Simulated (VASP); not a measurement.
# PtSe2 in VASP: a series of runs

The runs below take PtSe2 through band structure, with PBE+D3(BJ).

All numbers are computed with VASP 6.6.1; they aren't measurements. Logs are shortened: lines on timing, memory, paths and dates and some standing lists are left out, and cuts for length are marked.

### Step 1. The slab as given

The cell holds a slab with vacuum, 6 atoms: a = 3.734 Å, b = 3.734 Å, c = 25.593 Å, α = 90.00°, β = 90.00°, γ = 120.00°.

### Step 2. Band structure, PBE+D3(BJ)

The input, INCAR:

```
PREC = Accurate ; ENCUT = 520
EDIFF = 1E-7 ; ISMEAR = 0
SIGMA = 0.03 ; LREAL = F
LASPH = T ; NELM = 80
ALGO = Fast ; ISIF = 2
LWAVE = F ; LCHARG = F
LMAXMIX = 4 ; LDIPOL = T
IDIPOL = 3 ; DIPOL = 0.5 0.5 0.500
GGA = PE ; IVDW = 12
NBANDS = 31 ; LVHAR = T
LVACPOTAV = T ; KPAR = 2
```

The input, KPOINTS:

```
regular mesh
0
Gamma
  9 9 1
```

The input, POSCAR:

```
PtSe2                                   
1.0
    3.7340712617      0.0000000000      0.0000000000
   -1.8670356309      3.2338005684      0.0000000000
    0.0000000000      0.0000000000     25.5930000000
  Se              Pt            
     4     2
Direct
     0.6666666699999979    0.3333333300000021    0.3514382667284944
     0.3333333300000021    0.6666666699999979    0.4534454163881135
     0.6666666699999979    0.3333333300000021    0.5465545836118865
     0.3333333300000021    0.6666666699999979    0.6485617332715058
     0.0000000000000000    0.0000000000000000    0.4030552250094483
     0.0000000000000000    1.0000000000000000    0.5969447749905515
```

The input, KPOINTS_OPT:

```
explicit points
67
Reciprocal
 0.0000000000  0.0000000000  0.0000000000 1
 0.0357142900  0.0000000000  0.0000000000 1
 0.0714285700  0.0000000000  0.0000000000 1
 0.1071428600  0.0000000000  0.0000000000 1
 0.1428571400  0.0000000000  0.0000000000 1
 0.1785714300  0.0000000000  0.0000000000 1
 0.2142857100  0.0000000000  0.0000000000 1
 0.2500000000  0.0000000000  0.0000000000 1
 0.2857142900  0.0000000000  0.0000000000 1
 0.3214285700  0.0000000000  0.0000000000 1
 0.3571428600  0.0000000000  0.0000000000 1
 0.3928571400  0.0000000000  0.0000000000 1
 0.4285714300  0.0000000000  0.0000000000 1
 0.4642857100  0.0000000000  0.0000000000 1
 0.5000000000  0.0000000000  0.0000000000 1
 0.4791666700  0.0416666700  0.0000000000 1
 0.4583333300  0.0833333300  0.0000000000 1
 0.4375000000  0.1250000000  0.0000000000 1
 0.4166666700  0.1666666700  0.0000000000 1
 0.3958333300  0.2083333300  0.0000000000 1
 0.3750000000  0.2500000000  0.0000000000 1
 0.3541666700  0.2916666700  0.0000000000 1
 0.3333333300  0.3333333300  0.0000000000 1
 0.3137254900  0.3137254900  0.0000000000 1
 0.2941176500  0.2941176500  0.0000000000 1
 0.2745098000  0.2745098000  0.0000000000 1
 0.2549019600  0.2549019600  0.0000000000 1
 0.2352941200  0.2352941200  0.0000000000 1
 0.2156862700  0.2156862700  0.0000000000 1
 0.1960784300  0.1960784300  0.0000000000 1
 0.1764705900  0.1764705900  0.0000000000 1
 0.1568627500  0.1568627500  0.0000000000 1
 0.1372549000  0.1372549000  0.0000000000 1
 0.1176470600  0.1176470600  0.0000000000 1
 0.0980392200  0.0980392200  0.0000000000 1
 0.0784313700  0.0784313700  0.0000000000 1
 0.0588235300  0.0588235300  0.0000000000 1
 0.0392156900  0.0392156900  0.0000000000 1
 0.0196078400  0.0196078400  0.0000000000 1
 0.0000000000  0.0000000000  0.0000000000 1
 0.0000000000  0.0000000000  0.0000000000 1
 0.0071123200 -0.0035561600  0.0000000000 1
-0.0071123200  0.0035561600  0.0000000000 1
 0.0207442600 -0.0103721300  0.0000000000 1
-0.0207442600  0.0103721300  0.0000000000 1
 0.0000000000  0.0061594500  0.0000000000 1
-0.0000000000 -0.0061594500  0.0000000000 1
 0.0000000000  0.0179650500  0.0000000000 1
-0.0000000000 -0.0179650500  0.0000000000 1
 0.5000000000  0.0000000000  0.0000000000 1
 0.5071123200 -0.0035561600  0.0000000000 1
 0.4928876800  0.0035561600  0.0000000000 1
 0.5207442600 -0.0103721300  0.0000000000 1
 0.4792557400  0.0103721300  0.0000000000 1
 0.5000000000  0.0061594500  0.0000000000 1
 0.5000000000 -0.0061594500  0.0000000000 1
 0.5000000000  0.0179650500  0.0000000000 1
 0.5000000000 -0.0179650500  0.0000000000 1
 0.3333333300  0.3333333300  0.0000000000 1
 0.3404456500  0.3297771700  0.0000000000 1
 0.3262210100  0.3368894900  0.0000000000 1
 0.3540775900  0.3229612000  0.0000000000 1
 0.3125890700  0.3437054600  0.0000000000 1
 0.3333333300  0.3394927800  0.0000000000 1
 0.3333333300  0.3271738800  0.0000000000 1
 0.3333333300  0.3512983800  0.0000000000 1
 0.3333333300  0.3153682800  0.0000000000 1
```

Potentials or basis: VASP PAW PBE potentials, release 64 (Se, Pt).

On the command line:

```bash
$ cat potpaw_PBE.64/Se/POTCAR potpaw_PBE.64/Pt/POTCAR > POTCAR
$ mpirun -np 2 vasp_std > vasp.out
```

OUTCAR:

```text
PREC = Accurate
   ENCUT = 520
   EDIFF = 1E-7
   ISMEAR = 0
   LREAL = F
   LASPH = T
   NELM = 80
   ISIF = 2
   GGA = PE
   IVDW = 12
 IVDW          = 12

 ion  position               nearest neighbor table
   1  0.667  0.333  0.351-   5 2.53   5 2.53   5 2.53
   2  0.333  0.667  0.453-   5 2.51   5 2.51   5 2.51
   3  0.667  0.333  0.547-   6 2.51   6 2.51   6 2.51
   4  0.333  0.667  0.649-   6 2.53   6 2.53   6 2.53
   5  0.000  0.000  0.403-   2 2.51   2 2.51   2 2.51   1 2.53   1 2.53   1 2.53
   6  0.000  0.000  0.597-   3 2.51   3 2.51   3 2.51   4 2.53   4 2.53   4 2.53

  LATTYP: Found a hexagonal cell.
 ALAT       =     3.7340712617
 C/A-ratio  =     6.8539131169

  Lattice vectors:

 A1 = (   3.7340712617,   0.0000000000,   0.0000000000)
 A2 = (  -1.8670356309,   3.2338005684,   0.0000000000)
 A3 = (   0.0000000000,   0.0000000000,  25.5930000000)

Analysis of symmetry for initial positions (statically):
=====================================================================
 Subroutine PRICEL returns:
 Original cell was already a primitive cell.

 Routine SETGRP: Setting up the symmetry group for a
 hexagonal supercell.

 Subroutine GETGRP returns: Found 12 space group operations
 (whereof 12 operations were pure point group operations)
 out of a pool of 24 trial point group operations.

The static configuration has the point symmetry D_3d.

Analysis of symmetry for dynamics (positions and initial velocities):
=====================================================================
 Subroutine PRICEL returns:
 Original cell was already a primitive cell.

 Routine SETGRP: Setting up the symmetry group for a
 hexagonal supercell.

 Subroutine GETGRP returns: Found 12 space group operations
 (whereof 12 operations were pure point group operations)
 out of a pool of 24 trial point group operations.

The dynamic configuration has the point symmetry D_3d.

 Subroutine INISYM returns: Found 12 space group operations
 (whereof 12 operations are pure point group operations),
 and found     1 'primitive' translations

----------------------------------------------------------------------------------------

                                     Primitive cell

  volume of cell :     309.0417

  direct lattice vectors                    reciprocal lattice vectors
     3.734071262  0.000000000  0.000000000     0.267804209  0.154616832  0.000000000
    -1.867035631  3.233800568  0.000000000     0.000000000  0.309233664  0.000000000
     0.000000000  0.000000000 25.593000000     0.000000000  0.000000000  0.039073184

  length of vectors
     3.734071262  3.734071258 25.593000000     0.309233664  0.309233664  0.039073184

  position of ions in fractional coordinates (direct lattice)
     0.666666670  0.333333330  0.351438267
     0.333333330  0.666666670  0.453445416
     0.666666670  0.333333330  0.546554584
     0.333333330  0.666666670  0.648561733
     0.000000000  0.000000000  0.403055225
     0.000000000  0.000000000  0.596944775

  ion indices of the primitive-cell ions
   primitive index   ion index
                 1           1
                 2           2
                 3           3
                 4           4
                 5           5
                 6           6

----------------------------------------------------------------------------------------

 KPOINTS: regular mesh

Automatic generation of k-mesh.
 Grid dimensions read from file:
 generate k-points for:    9    9    1

 Generating k-lattice:

  Cartesian coordinates                     Fractional coordinates (reciprocal lattice)
     0.029756023  0.017179648  0.000000000     0.111111111  0.000000000  0.000000000
     0.000000000  0.034359296  0.000000000     0.000000000  0.111111111  0.000000000
     0.000000000  0.000000000  0.039073184     0.000000000  0.000000000  1.000000000

  Length of vectors
     0.034359296  0.034359296  0.039073184

  Shift w.r.t. Gamma in fractional coordinates (k-lattice)
     0.000000000  0.000000000  0.000000000

 Subroutine IBZKPT returns following result:
 ===========================================

 Found     12 irreducible k-points:

 Following reciprocal coordinates:
            Coordinates               Weight
  0.000000  0.000000  0.000000      1.000000
  0.111111 -0.000000  0.000000      6.000000
  0.222222  0.000000  0.000000      6.000000
  0.333333  0.000000  0.000000      6.000000
  0.444444  0.000000  0.000000      6.000000
  0.111111  0.111111  0.000000      6.000000
  0.222222  0.111111  0.000000     12.000000
  0.333333  0.111111  0.000000     12.000000
  0.444444  0.111111  0.000000      6.000000
  0.222222  0.222222  0.000000      6.000000
  0.333333  0.222222  0.000000     12.000000
  0.333333  0.333333  0.000000      2.000000
   k-points           NKPTS =     12   k-points in BZ     NKDIM =     12   number of bands    NBANDS=     31
   number of dos      NEDOS =    301   number of ions     NIONS =      6
   total plane-waves  NPLWV = 150528
   dimension x,y,z NGX =    28 NGY =   28 NGZ =  192
   dimension x,y,z NGXF=    56 NGYF=   56 NGZF=  384
   ions per type =               4   2
   NGX,Y,Z   is equivalent  to a cutoff of  12.47, 12.47, 12.47 a.u.
   NGXF,Y,Z  is equivalent  to a cutoff of  24.93, 24.93, 24.94 a.u.
 SYSTEM =  unknown system
   PREC   = accura    normal or accurate (medium, high low for compatibility)
   ISTART =      0    job   : 0-new  1-cont  2-samecut
   ICHARG =      2    charge: 1-file 2-atom 10-const
   ISPIN  =      1    spin polarized calculation?
   LNONCOLLINEAR =      F non collinear calculations
   LSORBIT =      F    spin-orbit coupling
   LASPH  =      T    aspherical Exc in radial PAW
   ENCUT  =  520.0 eV  38.22 Ry    6.18 a.u.   6.94  6.94 47.59*2*pi/ulx,y,z
   NELM   =     80;   NELMIN=  2; NELMDL= -5     # of ELM steps
   EDIFF  = 0.1E-06   stopping-criterion for ELM
   LREAL  =      F    real-space projection
   EDIFFG = 0.1E-05   stopping-criterion for IOM
   NSW    =      0    number of steps for IOM
   IBRION =     -1    ionic relax: 0-MD 1-quasi-New 2-CG
   NFREE  =      0    steps in history (QN), initial steepest desc. (CG)
   ISIF   =      2    stress and relaxation
   ISYM   =      2    0-nonsym 1-usesym 2-fastsym
   POTIM  = 0.5000    time-step for ionic-motion
   TEBEG  =    0.0;   TEEND  =   0.0 temperature during run
   PSTRESS=    0.0 pullay stress
   NELECT =      44.0000    total number of electrons
   NUPDOWN=      -1.0000    fix difference up-down
   EMIN   =  10.00;   EMAX   =-10.00  energy-range for DOS
   EFERMI =   0.00;   METHOD = LEGACY
   ISMEAR =     0;   SIGMA  =   0.03  broadening in eV -4-tet -1-fermi 0-gaus
   EFERMI_NEDOS =   21; number of points for ismear=-14 and -15
   IALGO  =     68    algorithm
   IMIX   =      4    mixing-type and parameters
     AMIX     =   0.40;   BMIX     =  1.00
     AMIX_MAG =   1.60;   BMIX_MAG =  1.00
  volume/ion in A,a.u.               =      51.51       347.59
  Fermi-wavevector in a.u.,A,eV,Ry     =   0.854844  1.615420  9.942563  0.730758
  Thomas-Fermi vector in A             =   1.971502
   LORBIT       =      0    0 simple, 1 ext, 2 COOP (PROOUT), +10 PAW based schemes
   GGA     = PE    functional components
   LHFCALC =     F    Hartree Fock is set to
   AEXX    =    0.0000 exact exchange contribution
   IVDW    =    12    specifies the selected vdW correction
   LEPSILON=     F    determine dielectric tensor
   LRPA    =     F    only Hartree local field effects (RPA)
 non-spin polarized calculation
 RMM-DIIS sequential band-by-band and
 Gauss-broadening in eV      SIGMA  =   0.03
  energy-cutoff  :      520.00
  volume of cell :      309.04
 maximum number of plane-waves:      8348
 NGX is ok and might be reduce to    28
   NGX = 13   NGY = 13   NGZ = 95

 dipolmoment           0.000000      0.000000      0.000000 electrons x Angstroem

 number of electron      43.9999991 magnetization

 dipolmoment           0.000000      0.000000     -0.000000 electrons x Angstroem

 Free energy of the ion-electron system (eV)
  ---------------------------------------------------
  ext. energy  EPLUGINS =         0.00000000
  ---------------------------------------------------
  free energy    TOTEN  =       -28.48940970 eV

  energy without entropy =      -28.48940970  energy(sigma->0) =      -28.48940970

 E-fermi :  -0.2335     XC(G=0):  -4.7059

 val. band max:       -0.4207665651   @ k =   0.1111  -0.0000   0.0000
 cond. band min:      -0.0690337387   @ k =   0.2222   0.0000   0.0000
 fundamental gap:      0.3517328264
 Fermi energy:        -0.2335059851

 k-point     1 :       0.0000    0.0000    0.0000
  band No.  band energies     occupation
      1     -15.7022      2.00000
      2     -15.2346      2.00000
      3     -13.9010      2.00000
      4     -13.2927      2.00000
      5      -6.9828      2.00000
      6      -6.4820      2.00000
[... 23 lines left out ...]
     30       4.3576      0.00000
     31       4.3982      0.00000
[... 343 lines left out ...]
      1     -13.9278      2.00000
      2     -13.9278      2.00000
      3     -13.6460      2.00000
      4     -13.6460      2.00000
      5      -6.9201      2.00000
      6      -6.5384      2.00000
[... 23 lines left out ...]
     30       6.8401      0.00000
     31       7.5430      0.00000

------------------------ aborting loop because EDIFF is reached ----------------------------------------

 Edisp (eV)   -2.30573

 E8    (eV) :    -1.0260

  FORCE on cell =-STRESS in cart. coord.  units (eV):
  Direction    XX          YY          ZZ          XY          YZ          ZX
  --------------------------------------------------------------------------------------
  -------------------------------------------------------------------------------------
  Total      -0.01102    -0.01102    -0.06367     0.00000     0.00000    -0.00000
  in kB      -0.05712    -0.05712    -0.33011     0.00000     0.00000    -0.00000
  external pressure =       -0.15 kB  Pullay stress =        0.00 kB

 VOLUME and BASIS-vectors are now :
 -----------------------------------------------------------------------------
  energy-cutoff  :      520.00
  volume of cell :      309.04
      direct lattice vectors                 reciprocal lattice vectors
     3.734071262  0.000000000  0.000000000     0.267804209  0.154616832  0.000000000
    -1.867035631  3.233800568  0.000000000     0.000000000  0.309233664  0.000000000
     0.000000000  0.000000000 25.593000000     0.000000000  0.000000000  0.039073184

 POSITION                                       TOTAL-FORCE (eV/Angst)
 -----------------------------------------------------------------------------------
      1.86704      1.07793      8.99436        -0.000000     -0.000000      0.001977
     -0.00000      2.15587     11.60503         0.000000      0.000000      0.003577
      1.86704      1.07793     13.98797        -0.000000      0.000000     -0.003577
     -0.00000      2.15587     16.59864         0.000000      0.000000     -0.001977
      0.00000      0.00000     10.31539        -0.000000     -0.000000      0.000633
      0.00000      0.00000     15.27761        -0.000000      0.000000     -0.000633
 -----------------------------------------------------------------------------------
    total drift:                               -0.000000     -0.000000     -0.000000

  FREE ENERGIE OF THE ION-ELECTRON SYSTEM (eV)
  ---------------------------------------------------
  free  energy   TOTEN  =       -30.7951384601 eV

  energy  without entropy=      -30.7951384601  energy(sigma->0) =      -30.79513846

 vacuum level on the upper side and lower side of the slab         4.391         4.391
```

It took 7.3 min on 2 MPI ranks of Intel Xeon Platinum 8259CL at 2.50GHz (Skylake/Cascade Lake), shared host; peak memory 0.51 GiB.

What came out:

| Quantity | Value |
| --- | --- |
| Free energy | -30.7951 eV |
| Largest force | 0.004 eV/Å |
| Band gap on the k mesh | 0.35 eV, indirect (least direct gap 0.79 eV) |
| Band gap along the path | 0.22 eV, indirect (least direct gap 0.79 eV) |
| Dispersion energy per atom | -0.384 eV |
| Ionisation potential of the upper face | 4.81 eV |

Forces in eV/Å, atoms in the order of the input:
```
Se   0.000  0.000  0.002
Se   0.000  0.000  0.004
Se   0.000  0.000 -0.004
Se   0.000  0.000 -0.002
Pt   0.000  0.000  0.001
Pt   0.000  0.000 -0.001
```

Levels at points of the mesh, in eV from the valence-band top:
| k point | band 20 | band 21 | band 22 | band 23 | band 24 | band 25 |
| --- | --- | --- | --- | --- | --- | --- |
| (0.00, 0.00, 0.00) | -0.90 | -0.90 | -0.26 | 1.70 | 1.70 | 2.21 |

Caveat: spin-orbit coupling is left out, which moves the levels of the heavy elements. Expect the measured gap to be larger: semilocal functionals such as PBE lack the derivative discontinuity.

### Step 3. Band structure, PBE+D3(BJ), spin-orbit coupling, no magnetisation

Edit INCAR of step 2 so:

```diff
@@ -6,2 +6,4 @@
 LWAVE = F ; LCHARG = F
+MAGMOM = 0 0 0 0 0 0 0 0 0 0 0 0 0 0 0 0 0 0 ; LORBIT = 11
+LSORBIT = T ; GGA_COMPAT = F
 LMAXMIX = 4 ; LDIPOL = T
@@ -9,3 +11,3 @@
 GGA = PE ; IVDW = 12
-NBANDS = 31 ; LVHAR = T
+NBANDS = 62 ; LVHAR = T
 LVACPOTAV = T ; KPAR = 2
```

KPOINTS is that of step 2.

POSCAR is that of step 2.

KPOINTS_OPT is that of step 2.

Potentials or basis: VASP PAW PBE potentials, release 64 (Se, Pt).

On the command line:

```bash
$ cat potpaw_PBE.64/Se/POTCAR potpaw_PBE.64/Pt/POTCAR > POTCAR
$ mpirun -np 2 vasp_ncl > vasp.out
```

Run time: 37 min. Hardware: 2 MPI ranks of Intel Xeon Platinum 8259CL at 2.50GHz (Skylake/Cascade Lake), shared host; peak memory 1.2 GiB.

Results (log left out):

```yaml
Free_energy: -31.5924 eV
Largest_force: 0.035 eV/Å
Valence_electrons_inside_the_program's_atomic_spheres: Se 3.78, 3.79; Pt 9.37
Dispersion_energy_per_atom: -0.384 eV
Work_function_of_the_upper_face: 4.64 eV
Work_function_of_the_lower_face: 4.64 eV
```

Forces in eV/Å, atoms in the order of the input:
```
Se   0.000  0.000 -0.023
Se   0.000  0.000  0.035
Se   0.000  0.000 -0.035
Se   0.000  0.000  0.023
Pt   0.000  0.000 -0.014
Pt   0.000  0.000  0.014
```
